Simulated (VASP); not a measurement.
# HoSb (Fm-3m) in VASP: equation of state, part 2 of 2

VASP 6.6.1. Earlier steps stand in the parts before.

### 3 Equation of state, PBE, collinear spin, ferromagnetic start, 27.64 Å³/atom (volume scaled by 0.96)

INCAR

```
SYSTEM = HoSb
PREC = Accurate
ENCUT = 520
EDIFF = 1E-7
ISMEAR = -1
SIGMA = 0.05
LREAL = .FALSE.
LASPH = .TRUE.
NELM = 150
ALGO = Normal
ISIF = 2
LWAVE = .FALSE.
LCHARG = .FALSE.
ISPIN = 2
MAGMOM = 4 0
LORBIT = 11
LMAXMIX = 6
GGA = PE
NBANDS = 24
```

KPOINTS

```
regular mesh
0
G
  8 8 8
  0 0 0
```

POSCAR

```
HoSb
1.0
    0.0000000000      3.0235760031      3.0235760031
    3.0235760031      0.0000000000      3.0235760031
    3.0235760031      3.0235760031      0.0000000000
Ho Sb
1 1
Direct
    0.0000000000      0.0000000000      0.0000000000
    0.5000000000      0.5000000000      0.5000000000
```

Potentials or basis: VASP PAW PBE potentials, release 64 (Ho, Sb).

Started as:

```bash
$ cat potpaw_PBE.64/Ho/POTCAR potpaw_PBE.64/Sb/POTCAR > POTCAR
$ mpirun -np 1 vasp_std > vasp.out
```

OUTCAR:

```text
SYSTEM = HoSb
   PREC = Accurate
   ENCUT = 520
   EDIFF = 1E-7
   ISMEAR = -1
   LREAL = .FALSE.
   LASPH = .TRUE.
   NELM = 150
   ISIF = 2
   ISPIN = 2
   LORBIT = 11
   GGA = PE

 Found     29 irreducible k-points:

 Following reciprocal coordinates:
            Coordinates               Weight
  0.000000  0.000000  0.000000      1.000000
  0.125000  0.000000  0.000000      8.000000
  0.250000  0.000000  0.000000      8.000000
  0.375000  0.000000  0.000000      8.000000
  0.500000  0.000000  0.000000      4.000000
  0.125000  0.125000  0.000000      6.000000
   k-points           NKPTS =     29   k-points in BZ     NKDIM =     29   number of bands    NBANDS=     24
   number of dos      NEDOS =    301   number of ions     NIONS =      2
   total plane-waves  NPLWV =  32768
   dimension x,y,z NGX =    32 NGY =   32 NGZ =   32
   dimension x,y,z NGXF=    64 NGYF=   64 NGZF=   64
   ions per type =               1   1
   NGX,Y,Z   is equivalent  to a cutoff of  12.44, 12.44, 12.44 a.u.
   NGXF,Y,Z  is equivalent  to a cutoff of  24.88, 24.88, 24.88 a.u.
[... 393 lines left out ...]
     24      16.4372      0.00000

 [... further k-points ...]

------------------------ aborting loop because EDIFF is reached ----------------------------------------

  FORCE on cell =-STRESS in cart. coord.  units (eV):
  Direction    XX          YY          ZZ          XY          YZ          ZX
  --------------------------------------------------------------------------------------
  -------------------------------------------------------------------------------------
  Total        2.1340623      2.1340623      2.1340623      0.0000000      0.0000000      0.0000000
  in kB       61.8479067     61.8479067     61.8479067      0.0000000      0.0000000      0.0000000
  external PRESSURE =      61.8479067 kB  Pullay stress =       0.0000000 kB

 VOLUME and BASIS-vectors are now :
 -----------------------------------------------------------------------------
  energy-cutoff  :      520.00
  volume of cell :       55.28
      direct lattice vectors                 reciprocal lattice vectors
     0.000000000  3.023576003  3.023576003    -0.165367102  0.165367102  0.165367102
     3.023576003  0.000000000  3.023576003     0.165367102 -0.165367102  0.165367102
     3.023576003  3.023576003  0.000000000     0.165367102  0.165367102 -0.165367102

 POSITION                                       TOTAL-FORCE (eV/Angst)
 -----------------------------------------------------------------------------------
      0.00000      0.00000      0.00000         0.000000      0.000000      0.000000
      3.02358      3.02358      3.02358        -0.000000     -0.000000     -0.000000
 -----------------------------------------------------------------------------------
    total drift:                                0.000000     -0.000000     -0.000000

  FREE ENERGIE OF THE ION-ELECTRON SYSTEM (eV)
  ---------------------------------------------------
  free  energy   TOTEN  =       -12.6237306415 eV

  energy  without entropy=      -12.5694482198  energy(sigma->0) =      -12.59658943

 total charge

# of ion       s       p       d       f       tot
--------------------------------------------------
    1        2.062   5.749   0.478  10.242  18.532
    2        1.127   1.459   0.016   0.000   2.601
--------------------------------------------------
tot          3.190   7.207   0.494  10.242  21.133

 magnetization (x)

# of ion       s       p       d       f       tot
--------------------------------------------------
    1        0.002  -0.027   0.039   3.575   3.590
    2       -0.002   0.011   0.001   0.000   0.010
--------------------------------------------------
tot          0.000  -0.016   0.040   3.575   3.599
```

Hardware: 1 thread of Intel Xeon Platinum 8488C (Sapphire Rapids), shared host.

What came out:

- Free energy: -12.6237 eV
- Pressure: 6.2 GPa
- Band gap on the k mesh: none (metal or under the smearing width)
- Net moment: 3.72 μB per cell
- Site moments: Ho +3.59; Sb +0.01 μB
- Valence electrons inside the program's atomic spheres: Ho 18.53; Sb 2.60

Caveat: the magnetic or orbital state may not be the lowest; spin-orbit coupling is left out, which moves the levels of the heavy elements; without U or exact exchange the f levels are misplaced, which can close gaps and shift moments and volumes.

### 4 Equation of state, PBE, collinear spin, ferromagnetic start, 28.22 Å³/atom (volume scaled by 0.98)

INCAR

```
PREC = Accurate
ENCUT = 520
EDIFF = 1E-7
ISMEAR = -1
SIGMA = 0.05
LREAL = False
LASPH = True
NELM = 120
ALGO = Normal
ISIF = 2
LWAVE = False
LCHARG = False
ISPIN = 2
MAGMOM = 4 0
LORBIT = 11
LMAXMIX = 6
GGA = PE
NBANDS = 24
```

KPOINTS

```
regular mesh
0
Gamma
  8 8 8
```

POSCAR

```
HoSb
1.0
    0.0000000000      3.0444289104      3.0444289104
    3.0444289104      0.0000000000      3.0444289104
    3.0444289104      3.0444289104      0.0000000000
Ho Sb
1 1
Direct
    0.0000000000      0.0000000000      0.0000000000
    0.5000000000      0.5000000000      0.5000000000
```

Started as:

```bash
$ cat potpaw_PBE.64/Ho/POTCAR potpaw_PBE.64/Sb/POTCAR > POTCAR
$ mpirun -np 1 vasp_std > vasp.out
```

It converged, with:

- Free energy: -12.6634 eV
- Pressure: 4.8 GPa
- Band gap on the k mesh: none (metal or under the smearing width)
- Net moment: 3.72 μB per cell
- Site moments: Ho +3.58; Sb +0.01 μB
- Valence electrons inside the program's atomic spheres: Ho 18.52; Sb 2.59

Caveat: the magnetic or orbital state may not be the lowest; spin-orbit coupling is left out, which moves the levels of the heavy elements; without U or exact exchange the f levels are misplaced, which can close gaps and shift moments and volumes.

### 5 Equation of state, PBE, collinear spin, ferromagnetic start, 29.37 Å³/atom (volume scaled by 1.02)

INCAR

```
ALGO = Normal
EDIFF = 1E-7
ENCUT = 520
GGA = PE
ISIF = 2
ISMEAR = -1
ISPIN = 2
LASPH = True
LCHARG = False
LMAXMIX = 6
LORBIT = 11
LREAL = False
LWAVE = False
MAGMOM = 4 0
NBANDS = 24
NELM = 120
PREC = Accurate
SIGMA = 0.05
```

KPOINTS

```
k-points
0
Gamma
  8 8 8
```

POSCAR

```
HoSb
1.0
    0.0000000000      3.0852986048      3.0852986048
    3.0852986048      0.0000000000      3.0852986048
    3.0852986048      3.0852986048      0.0000000000
Ho Sb
1 1
Direct
    0.0000000000      0.0000000000      0.0000000000
    0.5000000000      0.5000000000      0.5000000000
```

Started as:

```bash
$ cat potpaw_PBE.64/Ho/POTCAR potpaw_PBE.64/Sb/POTCAR > POTCAR
$ mpirun -np 1 vasp_std > vasp.out
```

Results (log left out):

| Quantity | Value |
| --- | --- |
| Free energy | -12.7145 eV |
| Pressure | 2.3 GPa |
| Band gap on the k mesh | none (metal or under the smearing width) |
| Net moment | 3.71 μB per cell |
| Site moments | Ho +3.57; Sb +0.01 μB |
| Valence electrons inside the program's atomic spheres | Ho 18.50; Sb 2.57 |

Caveat: the magnetic or orbital state may not be the lowest; spin-orbit coupling is left out, which moves the levels of the heavy elements; without U or exact exchange the f levels are misplaced, which can close gaps and shift moments and volumes.

### 6 Equation of state, PBE, collinear spin, ferromagnetic start, 29.95 Å³/atom (volume scaled by 1.04)

INCAR

```
SYSTEM = HoSb
PREC = Accurate
ENCUT = 520
EDIFF = 1E-7
ISMEAR = -1
SIGMA = 0.05
LREAL = .FALSE.
LASPH = .TRUE.
NELM = 120
ALGO = Normal
ISIF = 2
LWAVE = .FALSE.
LCHARG = .FALSE.
ISPIN = 2
MAGMOM = 4 0
LORBIT = 11
LMAXMIX = 6
GGA = PE
NBANDS = 24
```

KPOINTS

```
Automatic mesh
0
G
  8 8 8
  0 0 0
```

POSCAR

```
HoSb
1.0
    0.0000000000      3.1053335727      3.1053335727
    3.1053335727      0.0000000000      3.1053335727
    3.1053335727      3.1053335727      0.0000000000
Ho Sb
1 1
Direct
    0.0000000000      0.0000000000      0.0000000000
    0.5000000000      0.5000000000      0.5000000000
```

Potentials or basis: VASP PAW PBE potentials, release 64 (Ho, Sb).

Started as:

```bash
$ cat potpaw_PBE.64/Ho/POTCAR potpaw_PBE.64/Sb/POTCAR > POTCAR
$ mpirun -np 1 vasp_std > vasp.out
```

Hardware: 1 thread of Intel Xeon Platinum 8488C (Sapphire Rapids), shared host.

The run converged. Its results:

| Property | Result |
| --- | --- |
| Free energy | -12.7277 eV |
| Pressure | 1.3 GPa |
| Band gap on the k mesh | none (metal or under the smearing width) |
| Net moment | 3.70 μB per cell |
| Site moments | Ho +3.57; Sb +0.01 μB |
| Valence electrons inside the program's atomic spheres | Ho 18.49; Sb 2.56 |

Caveat: the magnetic or orbital state may not be the lowest; spin-orbit coupling is left out, which moves the levels of the heavy elements; without U or exact exchange the f levels are misplaced, which can close gaps and shift moments and volumes.

### 7 Equation of state, PBE, collinear spin, ferromagnetic start, 30.52 Å³/atom (volume scaled by 1.06)

INCAR

```
PREC = Accurate
ENCUT = 520
EDIFF = 1E-7
ISMEAR = -1
SIGMA = 0.05
LREAL = F
LASPH = T
NELM = 150
ALGO = Normal
ISIF = 2
LWAVE = F
LCHARG = F
ISPIN = 2
MAGMOM = 4 0
LORBIT = 11
LMAXMIX = 6
GGA = PE
NBANDS = 24
```

KPOINTS

```
regular mesh
0
Gamma
  8 8 8
```

POSCAR

```
HoSb
1.0
    0.0000000000      3.1251133007      3.1251133007
    3.1251133007      0.0000000000      3.1251133007
    3.1251133007      3.1251133007      0.0000000000
Ho Sb
1 1
Direct
    0.0000000000      0.0000000000      0.0000000000
    0.5000000000      0.5000000000      0.5000000000
```

Started as:

```bash
$ cat potpaw_PBE.64/Ho/POTCAR potpaw_PBE.64/Sb/POTCAR > POTCAR
$ mpirun -np 1 vasp_std > vasp.out
```

Hardware: 1 thread of Intel Xeon Platinum 8488C (Sapphire Rapids), shared host.

Results (log left out):

* Free energy: -12.7335 eV
* Pressure: 0.3 GPa
* Band gap on the k mesh: none (metal or under the smearing width)
* Net moment: 3.70 μB per cell
* Site moments: Ho +3.56; Sb +0.01 μB
* Valence electrons inside the program's atomic spheres: Ho 18.48; Sb 2.55

Caveat: the magnetic or orbital state may not be the lowest; spin-orbit coupling is left out, which moves the levels of the heavy elements; without U or exact exchange the f levels are misplaced, which can close gaps and shift moments and volumes.

### 8 Equation of state, PBE, collinear spin, ferromagnetic start

No new run: the results of the series are fitted here.

What came out:

```yaml
Equilibrium_volume: "30.16 Å³/atom (rough: see the caveat)"
Bulk_modulus: 165 GPa (rough)
```

Energy against volume, from the lowest point:
```csv
volume (Å³/atom),energy (meV/atom)
27.066,46.01
27.642,54.89
28.217,35.04
28.793,20.05
29.369,9.49
29.945,2.90
30.521,0.00
```

Caveat: the fit is doubtful: noisy points or a state that changes with volume; the magnetic or orbital state may not be the lowest; spin-orbit coupling is left out, which moves the levels of the heavy elements; without U or exact exchange the f levels are misplaced, which can close gaps and shift moments and volumes.
